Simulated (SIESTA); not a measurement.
The system is CaCl2 (Hydrophilite).

```
CELL_PARAMETERS angstrom
6.24000 0.00000 0.00000
0.00000 6.43000 0.00000
0.00000 0.00000 4.20000
ATOMIC_POSITIONS crystal
Ca 0.50000 0.50000 0.50000
Ca 0.00000 0.00000 0.00000
Cl 0.22500 0.82500 0.50000
Cl 0.77500 0.17500 0.50000
Cl 0.72500 0.67500 0.00000
Cl 0.27500 0.32500 0.00000
```

Base run:

```yaml
Program: SIESTA 5.4.2
Functional: LDA
Potentials_or_basis: PseudoDojo 0.4 standard (LDA files)
Basis: DZP (energy shift 0.003 Ry; two zetas on semicore shells; d shell added on Ca)
Grid_cutoff: 800 Ry
Energy_shift: 0.003 Ry
k_mesh: 5 × 4 × 6
Occupations: fermi-dirac, width 0.05 eV
Spin: no spin polarisation
```

Its results: band gap on the k mesh 5.05 eV, direct; pressure -2.8 GPa; largest force 0.244 eV/Å.

Question: The run is repeated on the same cell with these changes: functional from LDA to PBEsol; potentials or basis from PseudoDojo 0.4 standard (LDA files) to PseudoDojo 0.4 standard (PBEsol files). What comes out?

Answer: Band gap on the k mesh 5.20 eV, direct; pressure -0.9 GPa; largest force 0.229 eV/Å.

Caveats: the basis of atomic orbitals isn't converged, which shifts pressures, moduli and gaps.

Not every run made on this cell is shown here.

Wall times with 6 atoms in the input: LDA band structure, 63 s; PBEsol band structure, 68 s. They ran on one thread of Arm Neoverse V2. Launch command: `siesta CaCl2.fdf > CaCl2.out 2>&1`. The times give a sense of scale, and aren't a controlled comparison. The hosts were shared, so the times are rough.
